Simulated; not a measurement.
**NbGa3 (I4/mmm): bands and what follows from them**

What do the bands of NbGa3 (I4/mmm) imply? The runs give the Fermi surface and transport coefficients.

Program: an electronic-structure code. Level of theory: DFT PBE, scalar-relativistic, plane waves, PAW. These are calculated values, not measurements.

6 further runs of the same task are left out: 6 set aside as unsound or not needed.

## Step 1: The system as given

The structure is tetragonal, space group I4/mmm (No. 139). Conventional cell: a = 3.793 Å, b = 3.793 Å, c = 8.705 Å, α = 90.00°, β = 90.00°, γ = 90.00°. Around Nb (site symmetry 4/mmm) lie 12 Ga at 2.68 to 2.89 Å. Ga (site symmetry 4/mmm) has 4 Nb at 2.68 Å and 8 Ga at 2.89 Å in its first shell of neighbours. Ga (site symmetry -4m2) has 8 Ga at 2.68 to 2.89 Å and 4 Nb at 2.89 Å in its first shell of neighbours.

Structure file:

```cif
data_structure
_symmetry_space_group_name_H-M 'I4/mmm'
_symmetry_Int_Tables_number 139
_cell_length_a 3.7930
_cell_length_b 3.7930
_cell_length_c 8.7049
_cell_angle_alpha 90.000
_cell_angle_beta 90.000
_cell_angle_gamma 90.000
_cell_volume 125.24
loop_
_atom_site_label
_atom_site_type_symbol
_atom_site_symmetry_multiplicity
_atom_site_Wyckoff_symbol
_atom_site_fract_x
_atom_site_fract_y
_atom_site_fract_z
_atom_site_occupancy
Nb1 Nb 2 a 0.00000 0.00000 0.00000 1
Ga1 Ga 2 b 0.50000 0.50000 0.00000 1
Ga2 Ga 4 d 0.00000 0.50000 0.25000 1
```

The cell is the measured one, not relaxed. At PBE, an earlier run found 3.62 GPa for this cell of 15.655 Å³/atom (12×12×12 mesh), a metal on this mesh. The cell is compressed at this level.

## Step 2: Bands on a fine mesh, Fermi surface

The input, input.yaml:

```yaml
crystal:
  lattice:
    - [-1.8964995868, 1.8964995868, 4.3524490517]
    - [1.8964995868, -1.8964995868, 4.3524490517]
    - [1.8964995868, 1.8964995868, -4.3524490517]
  atoms:
    - { symbol: Nb, position: [0.0, 0.0, 0.0] }
    - { symbol: Ga, position: [0.5, 0.5, 0.0] }
    - { symbol: Ga, position: [0.75, 0.25, 0.5] }
    - { symbol: Ga, position: [0.25, 0.75, 0.5] }
basis:
  ecutwfc: 420
  ecutrho_ratio: 4
kpoints:
  mp_grid: { grid: [12, 12, 12] }
hamiltonian:
  xc: pbe
scf:
  occupations: { method: gaussian, width: 0.05 }
output:
  forces: true
  stress: true
  eigenvalues: true
  eigenstates:
    nscf_kmesh: { grid: [16, 16, 16] }
    de_dk: true
    e_range: [-2.5, 2.5]
  write_density: true
  write_potential: true
  elf: true
  volumetric_format: npy
```

Command:

```bash
$ dft run input.yaml --threads 4 --pin off --max-ram 9216MiB --backend cpu --events-out ev --progress --plain --runs-dir out
```

Standard output:

```text
Warning: RAYON_NUM_THREADS=4 ignored (pool sized by the plan → 4); use --threads N
Engine: dft, x86_64-unknown-linux-gnu
Pseudopotentials: kind: paw
Pseudopotential: Nb, paw, valence charge 13, recommended cutoff 420 eV (normal), Nb.paw
Pseudopotential: Ga, paw, valence charge 13, recommended cutoff 420 eV (normal), Ga.paw
Functional definition: PBE
  parameter kappa = 0.804
  parameter beta = 0.06672455060314922
  exchange = pbe_x(kappa = kappa, mu = beta*pi^2/3)
  correlation = pbe_c(beta = beta)
Crystal: 4 atoms, lattice volume = 62.618 Å³
Basis set: ecut = 420 eV, 1227 PW (Γ), exchange–correlation on 72×72×72 points (8 copies of the dense FFT grid, shifted against one another)
Bands: 32, of which v1, the nominal top of the filled ones, is band 26 counted from 1 (25 counted from 0)
Symmetry: 16 space group operations
Space group: I4/mmm (ITA 139), of the structure as read, at distance tolerance 4.0e-5 Å
k-points: 163 of 1728
Non-local potential: Nb, projectors of the file, l = 0: 3, l = 1: 2, l = 2: 2, l = 3: 1
Non-local potential: Ga, projectors of the file, l = 0: 2, l = 1: 2, l = 2: 3, l = 3: 1
PAW form: soft (Blöchl's): semilocal exchange-correlation on the pseudo side does not see the compensation charge
PAW one-centre angular grid: Nb, 590 points (default); XC on 64 Gauss nodes
PAW one-centre angular grid: Ga, 590 points (default); XC on 64 Gauss nodes
Initial density: superposition of atomic densities (neutral atoms: chi_scale 0, normalization atom), corrected by the library's trained network
Initial wavefunctions: pseudopotential atomic-orbital guess
Functional: x = pbe(κ = 0.804, μ = 0.2195149727645171), c = pbe(β = 0.06672455060314922)
SCF iter   1: F=—  HF=-15902.541579 eV  |F-HF|=—  |Δ(HF+E_count)|=         —  Δρ=4.73e-3  dr2=2.97e-2  ethr=1.77e-3  ⟨swp⟩=6.1  Hψ=22980  notcnv=0
preconditioner: auto → Kerker (q_TF=auto, 2.645 Å⁻¹)  [metal: Δε(μ)=0.037 eV  Ē_g=16.775 eV  σ=0.050 eV  W_gap=0.40  n_scr=14 (ndim 8)  ℏωp=33.2 eV  f_vac=0.000  D(μ)=0.66/eV (n_scr^D=0)]
SCF iter   2: F=—  HF=-15902.537253 eV  |F-HF|=—  |Δ(HF+E_count)|=   4.33e-3  Δρ=1.83e-3  dr2=3.27e-3  ethr=5.71e-5  ⟨swp⟩=1.8  Hψ=6920  notcnv=0  defer=76
SCF iter   3: F=—  HF=-15902.536879 eV  |F-HF|=—  |Δ(HF+E_count)|=   3.74e-4  Δρ=7.78e-4  dr2=6.92e-4  ethr=6.28e-6  ⟨swp⟩=2.7  Hψ=7983  notcnv=0  defer=76
SCF iter   4: F=—  HF=-15902.536762 eV  |F-HF|=—  |Δ(HF+E_count)|=   1.18e-4  Δρ=3.21e-4  dr2=1.19e-4  ethr=1.33e-6  ⟨swp⟩=2.0  Hψ=8283  notcnv=0  defer=76
SCF iter   5: F=—  HF=-15902.536709 eV  |F-HF|=—  |Δ(HF+E_count)|=   5.26e-5  Δρ=1.09e-4  dr2=1.28e-5  ethr=2.29e-7  ⟨swp⟩=2.0  Hψ=8485  notcnv=0  defer=77
SCF iter   6: F=—  HF=-15902.536706 eV  |F-HF|=—  |Δ(HF+E_count)|=   3.00e-6  Δρ=2.35e-5  dr2=4.33e-7  ethr=2.47e-8  ⟨swp⟩=2.1  Hψ=6495  notcnv=0  defer=77
SCF iter   7: F=—  HF=-15902.536706 eV  |F-HF|=—  |Δ(HF+E_count)|=   2.13e-7  Δρ=1.03e-5  dr2=8.09e-8  ethr=8.32e-10  ⟨swp⟩=2.0  Hψ=9214  notcnv=0  defer=77
SCF iter   8: F=—  HF=-15902.536706 eV  |F-HF|=—  |Δ(HF+E_count)|=   2.39e-8  Δρ=5.30e-6  dr2=1.65e-8  ethr=1.56e-10  ⟨swp⟩=2.0  Hψ=8552  notcnv=0  defer=77
SCF iter   9: F=—  HF=-15902.536706 eV  |F-HF|=—  |Δ(HF+E_count)|=   8.62e-9  Δρ=1.47e-6  dr2=9.22e-10  ethr=3.18e-11  ⟨swp⟩=2.0  Hψ=8544  notcnv=0  defer=77
SCF iter  10: F=—  HF=-15902.536706 eV  |F-HF|=—  |Δ(HF+E_count)|=  8.37e-11  Δρ=2.57e-7  dr2=4.23e-11  ethr=1.77e-12  ⟨swp⟩=2.1  Hψ=6243  notcnv=0  defer=77
SCF iter  11: F=-15902.536706 eV  HF=-15902.536706 eV  |F-HF|=0.00e0  |Δ(HF+E_count)|=  1.82e-12  Δρ=6.47e-8  dr2=2.73e-12  ethr=1.00e-12  ⟨swp⟩=8.8  Hψ=25648  notcnv=0
SCF 1 converged in 11 iterations: F = -15902.536706 eV  dr2 = 2.73e-12
NSCF: frozen V_eff on 349 k-points
SCF converged after 11 iterations
Free energy (F): -15902.536706 eV
Harris-Foulkes:  -15902.536706 eV  (|F-HF|=0.00e0)
Internal energy: -15902.535824 eV  (E = F + TS)
E sigma→0 (E₀):  -15902.536265 eV
Entropy (-TS):   -0.000882 eV (-0.221 meV/atom)
Fermi energy:    14.876389 eV
--- Per-component energies (eV) ---
  E_band       = -40.407044
  E_kinetic    = 745.206681
  E_local      = -5550.241988  (includes V_loc(G=0)·N_el)
  E_nonlocal   = 1391.510790
  E_hartree    = 2549.481891
  E_xc         = -385.844971
  E_vxc        = -391.077734  (∫ρ·V_xc dr)
  E_paw        = -9036.426419  (= ΣΔE_a)
  E_vpaw       = -1334.768195  (= ΣTr[D̂ρ^β])
  E_aug_tail   = -0.000352  (compensation charges beyond the density's cutoff)
  E_ewald      = -5616.221455
  E_smearing   = -0.000882  (= −TS)
  E_closure    = 0.000000  (closes the sum)
  Σ components = -15902.536706   (vs F -15902.536706, Δ=0.00e0)
--- Forces (eV/Å), atoms counted from 1 ---
  atom   1  Nb    -0.00000000     0.00000000     0.00000000
  atom   2  Ga     0.00000000     0.00000000     0.00000000
  atom   3  Ga     0.00000000    -0.00000000     0.00000000
  atom   4  Ga     0.00000000     0.00000000     0.00000000
  max |Σ_I F_I| component: 2.08e-17 eV/Å
--- Stress (GPa, compression-positive) ---
        3.553644       0.000000       0.000000
        0.000000       3.553644       0.000000
        0.000000       0.000000       3.739576
  P = ⅓ Tr σ = 3.6156 GPa (36.156 kbar)
--- Band table (eV; the first three rows and the last of 163) ---
  k-point 0: bands = ["-40.1815", "-16.3574", "-16.3574", "-16.1977", "-0.6238", "-0.5108", "-0.4855", "-0.3876", "-0.3876", "-0.3508", "-0.3487", "-0.3189", "-0.3189", "-0.2961", "-0.0905", "-0.0867", "-0.0867", "-0.0431", "0.1140", "2.9892", "9.8947", "11.3680", "12.2188", "12.5321", "12.5321", "14.6324", "15.2418", "16.5795", "16.5795", "18.4908", "18.4996", "18.8236"]
  k-point 1: bands = ["-40.1810", "-16.3635", "-16.3618", "-16.1970", "-0.6045", "-0.4981", "-0.4708", "-0.3906", "-0.3845", "-0.3502", "-0.3493", "-0.3247", "-0.2965", "-0.2827", "-0.1034", "-0.1024", "-0.0815", "-0.0538", "0.0879", "3.1490", "10.0191", "11.1281", "11.7884", "12.1256", "12.8201", "14.2853", "15.5289", "16.7405", "16.9003", "17.4598", "18.5275", "18.9692"]
  k-point 2: bands = ["-40.1798", "-16.3789", "-16.3735", "-16.1950", "-0.5639", "-0.4628", "-0.4370", "-0.3994", "-0.3701", "-0.3608", "-0.3401", "-0.3096", "-0.2625", "-0.2473", "-0.1448", "-0.1309", "-0.0921", "-0.0830", "0.0340", "3.6224", "10.3201", "10.7158", "10.7663", "11.9303", "12.8856", "13.2023", "16.7813", "16.8006", "17.0088", "17.2069", "18.2405", "19.6556"]
  k-point 162: bands = ["-40.1814", "-16.3576", "-16.3576", "-16.2065", "-0.6000", "-0.5874", "-0.5422", "-0.5422", "-0.4345", "-0.3876", "-0.3736", "-0.3120", "-0.1273", "-0.1273", "-0.1229", "-0.1229", "-0.0448", "-0.0225", "0.1140", "4.7173", "5.6081", "11.4694", "13.2694", "13.2694", "13.7916", "14.9368", "14.9368", "15.2717", "17.9443", "19.1462", "19.5501", "19.8843"]
--- Fermi surface from the table of eigenstates, both spin states counted (twice the sheets' area in a run without spin) ---
  How far the three rows differ hints at the mesh's error and does not bound it.
  reading                E - E_F (eV)   area (Å⁻²)  resistivity times mean free path along x, y, z (Ω·m²), under one mean free path over the surface
  by tetrahedra                0.0085        5.876  5.3432e-15  5.3432e-15  4.9429e-15
  by the states' slopes        0.0055        6.896  5.1021e-15  5.1021e-15  3.5119e-15
  on every second point        0.0112        2.884  1.0196e-14  1.0196e-14  1.1508e-14
```

Wall time 3.7 s (4 threads of AMD EPYC 9R45 (Zen 5), shared host); peak memory 0.81 GiB.

Result: volume 15.655 Å³/atom, pressure 3.62 GPa, metallic.

Bands that cross the Fermi level on the 16×16×16 mesh (edges cut at 2.5 eV from it):

```csv
spin,band,lowest (eV),highest (eV)
both,26,-2.47,0.39
both,27,-0.15,1.94
```

The maps below are laid out on this run's own conventional cell (a, b, c = 3.793, 3.793, 8.705 Å).

Density in a lattice plane of the grid's cell (edges 3.79 and 8.70 Å, at 0.000 of the third edge), which holds Nb and Ga.

Ten even steps from '0' (0.11 e/Å³) to '9' (52.16 e/Å³):
```
0000000000
0000000000
0000000000
0000010000
0000292000
0000010000
0000000000
0000000000
1000000000
9200000002
1000000000
0000000000
0000000000
0000010000
0000292000
0000010000
0000000000
0000000000
0000000000
0000000000
```
Columns run along the first of these edges and rows up along the second, over one cell in 10 and 20 even steps from the bottom left corner. Atoms in the plane (fractional): Nb at (0.00, 0.00), Ga at (0.00, 0.50), Ga at (0.50, 0.75), Ga at (0.50, 0.25).

ELF in the same plane.

Ten even steps from '0' (0.04) to '9' (0.76):
```
8961242169
5423454324
1244333442
3443101344
2332040233
1133101331
1133333331
2235555532
0135545531
6035545530
0135545531
2235555532
1133333331
1133101331
2332040233
3443101344
1244333442
5423454324
8961242169
0880242088
```
Columns run along the first of these edges and rows up along the second, over one cell in 10 and 20 even steps from the bottom left corner. Atoms in the plane (fractional): Nb at (0.00, 0.00), Ga at (0.00, 0.50), Ga at (0.50, 0.75), Ga at (0.50, 0.25).

Both are smooth fields of the valence electrons: close to the nuclei they are not physical.

The highest ELF values outside the cores: 0.49 between the atoms, 1.5 Å from Ga; 0.46 beside Ga, off the lines to its neighbours, 1.3 Å from Ga.

## Step 3: States of the whole zone by energy, transport at constant relaxation time

input.yaml, as its differences from that of step 2:

```diff
@@ -23,9 +23,2 @@
   eigenvalues: true
-  eigenstates:
-    nscf_kmesh: { grid: [16, 16, 16] }
-    de_dk: true
-    e_range: [-2.5, 2.5]
-  write_density: true
-  write_potential: true
-  elf: true
-  volumetric_format: npy
+  states_by_energy: { minimum_broadening: 0.05 }
```

Command:

```bash
$ dft run input.yaml --threads 4 --pin off --max-ram 9216MiB --backend cpu --events-out ev --progress --plain --runs-dir out
```

Standard output:

```text
Warning: RAYON_NUM_THREADS=4 ignored (pool sized by the plan → 4); use --threads N
Engine: dft, x86_64-unknown-linux-gnu
Pseudopotentials: kind: paw
Pseudopotential: Nb, paw, valence charge 13, recommended cutoff 420 eV (normal), Nb.paw
Pseudopotential: Ga, paw, valence charge 13, recommended cutoff 420 eV (normal), Ga.paw
Functional definition: PBE
  parameter kappa = 0.804
  parameter beta = 0.06672455060314922
  exchange = pbe_x(kappa = kappa, mu = beta*pi^2/3)
  correlation = pbe_c(beta = beta)
Crystal: 4 atoms, lattice volume = 62.618 Å³
Basis set: ecut = 420 eV, 1227 PW (Γ), exchange–correlation on 72×72×72 points (8 copies of the dense FFT grid, shifted against one another)
Bands: 32, of which v1, the nominal top of the filled ones, is band 26 counted from 1 (25 counted from 0)
Symmetry: 16 space group operations
Space group: I4/mmm (ITA 139), of the structure as read, at distance tolerance 4.0e-5 Å
k-points: 163 of 1728
Non-local potential: Nb, projectors of the file, l = 0: 3, l = 1: 2, l = 2: 2, l = 3: 1
Non-local potential: Ga, projectors of the file, l = 0: 2, l = 1: 2, l = 2: 3, l = 3: 1
PAW form: soft (Blöchl's): semilocal exchange-correlation on the pseudo side does not see the compensation charge
PAW one-centre angular grid: Nb, 590 points (default); XC on 64 Gauss nodes
PAW one-centre angular grid: Ga, 590 points (default); XC on 64 Gauss nodes
Initial density: superposition of atomic densities (neutral atoms: chi_scale 0, normalization atom), corrected by the library's trained network
Initial wavefunctions: pseudopotential atomic-orbital guess
Functional: x = pbe(κ = 0.804, μ = 0.2195149727645171), c = pbe(β = 0.06672455060314922)
SCF iter   1: F=—  HF=-15902.541579 eV  |F-HF|=—  |Δ(HF+E_count)|=         —  Δρ=4.73e-3  dr2=2.97e-2  ethr=1.77e-3  ⟨swp⟩=6.1  Hψ=22980  notcnv=0
preconditioner: auto → Kerker (q_TF=auto, 2.645 Å⁻¹)  [metal: Δε(μ)=0.037 eV  Ē_g=16.775 eV  σ=0.050 eV  W_gap=0.40  n_scr=14 (ndim 8)  ℏωp=33.2 eV  f_vac=0.000  D(μ)=0.66/eV (n_scr^D=0)]
SCF iter   2: F=—  HF=-15902.537253 eV  |F-HF|=—  |Δ(HF+E_count)|=   4.33e-3  Δρ=1.83e-3  dr2=3.27e-3  ethr=5.71e-5  ⟨swp⟩=1.8  Hψ=6920  notcnv=0  defer=76
SCF iter   3: F=—  HF=-15902.536879 eV  |F-HF|=—  |Δ(HF+E_count)|=   3.74e-4  Δρ=7.78e-4  dr2=6.92e-4  ethr=6.28e-6  ⟨swp⟩=2.7  Hψ=7983  notcnv=0  defer=76
SCF iter   4: F=—  HF=-15902.536762 eV  |F-HF|=—  |Δ(HF+E_count)|=   1.18e-4  Δρ=3.21e-4  dr2=1.19e-4  ethr=1.33e-6  ⟨swp⟩=2.0  Hψ=8283  notcnv=0  defer=76
SCF iter   5: F=—  HF=-15902.536709 eV  |F-HF|=—  |Δ(HF+E_count)|=   5.26e-5  Δρ=1.09e-4  dr2=1.28e-5  ethr=2.29e-7  ⟨swp⟩=2.0  Hψ=8485  notcnv=0  defer=77
SCF iter   6: F=—  HF=-15902.536706 eV  |F-HF|=—  |Δ(HF+E_count)|=   2.74e-6  Δρ=2.35e-5  dr2=4.33e-7  ethr=2.47e-8  ⟨swp⟩=2.1  Hψ=6495  notcnv=0  defer=77
SCF iter   7: F=-15902.536706 eV  HF=-15902.536706 eV  |F-HF|=1.13e-7  |Δ(HF+E_count)|=   4.96e-8  Δρ=1.03e-5  dr2=8.08e-8  ethr=1.92e-10  ⟨swp⟩=7.9  Hψ=23427  notcnv=0
SCF 1 converged in 7 iterations: F = -15902.536706 eV  dr2 = 8.08e-8
NSCF: frozen V_eff on 8 k-points
SCF converged after 7 iterations
Free energy (F): -15902.536706 eV
Harris-Foulkes:  -15902.536706 eV  (|F-HF|=1.13e-7)
Internal energy: -15902.535824 eV  (E = F + TS)
E sigma→0 (E₀):  -15902.536265 eV
Entropy (-TS):   -0.000882 eV (-0.221 meV/atom)
Fermi energy:    14.876473 eV
--- Per-component energies (eV) ---
  E_band       = -40.407038
  E_kinetic    = 745.204213
  E_local      = -5550.238178  (includes V_loc(G=0)·N_el)
  E_nonlocal   = 1391.509797
  E_hartree    = 2549.480651
  E_xc         = -385.844797
  E_vxc        = -391.077492  (∫ρ·V_xc dr)
  E_paw        = -9036.425701  (= ΣΔE_a)
  E_vpaw       = -1334.770419  (= ΣTr[D̂ρ^β])
  E_aug_tail   = -0.000352  (compensation charges beyond the density's cutoff)
  E_ewald      = -5616.221455
  E_smearing   = -0.000882  (= −TS)
  E_closure    = -0.000000  (closes the sum)
  Σ components = -15902.536706   (vs F -15902.536706, Δ=0.00e0)
--- Forces (eV/Å), atoms counted from 1 ---
  atom   1  Nb    -0.00000000     0.00000000     0.00000000
  atom   2  Ga     0.00000000     0.00000000     0.00000000
  atom   3  Ga    -0.00000000    -0.00000000     0.00000000
  atom   4  Ga    -0.00000000    -0.00000000     0.00000000
  max |Σ_I F_I| component: 4.16e-17 eV/Å
--- Stress (GPa, compression-positive) ---
        3.554222       0.000000       0.000000
        0.000000       3.554222       0.000000
        0.000000       0.000000       3.739800
  P = ⅓ Tr σ = 3.6161 GPa (36.161 kbar)
--- Band table (eV; the first three rows and the last of 163) ---
  k-point 0: bands = ["-40.1813", "-16.3572", "-16.3572", "-16.1975", "-0.6240", "-0.5107", "-0.4858", "-0.3873", "-0.3873", "-0.3505", "-0.3483", "-0.3192", "-0.3192", "-0.2960", "-0.0908", "-0.0869", "-0.0869", "-0.0434", "0.1137", "2.9892", "9.8947", "11.3679", "12.2189", "12.5321", "12.5321", "14.6323", "15.2420", "16.5795", "16.5795", "18.4909", "18.4996", "18.8237"]
  k-point 1: bands = ["-40.1808", "-16.3633", "-16.3615", "-16.1968", "-0.6047", "-0.4980", "-0.4711", "-0.3902", "-0.3842", "-0.3500", "-0.3490", "-0.3248", "-0.2967", "-0.2827", "-0.1037", "-0.1026", "-0.0817", "-0.0541", "0.0876", "3.1490", "10.0191", "11.1280", "11.7884", "12.1257", "12.8201", "14.2853", "15.5289", "16.7405", "16.9003", "17.4599", "18.5275", "18.9692"]
  k-point 2: bands = ["-40.1796", "-16.3787", "-16.3733", "-16.1948", "-0.5641", "-0.4627", "-0.4372", "-0.3991", "-0.3700", "-0.3608", "-0.3398", "-0.3095", "-0.2625", "-0.2474", "-0.1450", "-0.1312", "-0.0923", "-0.0833", "0.0337", "3.6224", "10.3201", "10.7158", "10.7663", "11.9303", "12.8856", "13.2023", "16.7814", "16.8006", "17.0088", "17.2070", "18.2405", "19.6556"]
  k-point 162: bands = ["-40.1811", "-16.3573", "-16.3573", "-16.2063", "-0.6003", "-0.5875", "-0.5422", "-0.5422", "-0.4342", "-0.3880", "-0.3732", "-0.3118", "-0.1273", "-0.1273", "-0.1233", "-0.1233", "-0.0452", "-0.0227", "0.1137", "4.7173", "5.6081", "11.4694", "13.2694", "13.2694", "13.7917", "14.9369", "14.9369", "15.2718", "17.9443", "19.1462", "19.5501", "19.8843"]
```

Wall time 3 min (4 threads of AMD EPYC 9R45 (Zen 5), shared host); peak memory 1.8 GiB.

In short: volume 15.655 Å³/atom, pressure 3.62 GPa, a metal on this mesh.

A script then sums the file of states by energy over Fermi windows, for rigid-band transport at a constant relaxation time τ. Negative carriers are holes, and the chemical potential counts from the run's Fermi level:

```csv
T (K),electrons added (10¹⁹ cm⁻³),chemical potential (eV),σ/τ xx (10²⁰/Ω m s),Seebeck xx (μV/K),Seebeck zz (μV/K),Lorenz xx (10⁻⁸ V²/K²)
600,0,0.010,0.985,10,-9,2.59
600,1,0.010,0.985,10,-9,2.59
600,-1,0.009,0.986,10,-9,2.58
600,10,0.019,0.979,10,-11,2.59
600,-10,0.000,0.992,11,-7,2.58
600,100,0.113,0.929,3,-22,2.75
600,-100,-0.079,1.06,14,9,2.58
900,0,0.015,1.01,11,-13,3.02
900,1,0.016,1.01,11,-13,3.02
900,-1,0.014,1.01,11,-13,3.02
900,10,0.025,1,10,-15,3.05
900,-10,0.006,1.02,12,-11,3.00
900,100,0.114,0.979,-7,-32,3.37
900,-100,-0.075,1.08,21,8,2.86
```

## Step 4: Summary of results

```
                               quantity                                             value
       Fermi-surface area, spins summed                                          5.88 Å⁻²
resistivity × mean free path, xx and zz                           5.34, 4.94 × 10⁻¹⁵ Ω m²
                  largest S²σ/τ along x  at 900 K with 100 × 10¹⁹ cm⁻³ holes, S = 21 μV/K
```

In words: On the fine mesh the Fermi surface has sheets from 2 bands. The area isn't converged in the mesh. A second reading, from band slopes, gives 6.90 Å⁻². Among the cases computed, S²σ/τ along x is largest at 900 K for hole doping of 100 × 10¹⁹ cm⁻³. That is the edge of the range tried, not a located peak.
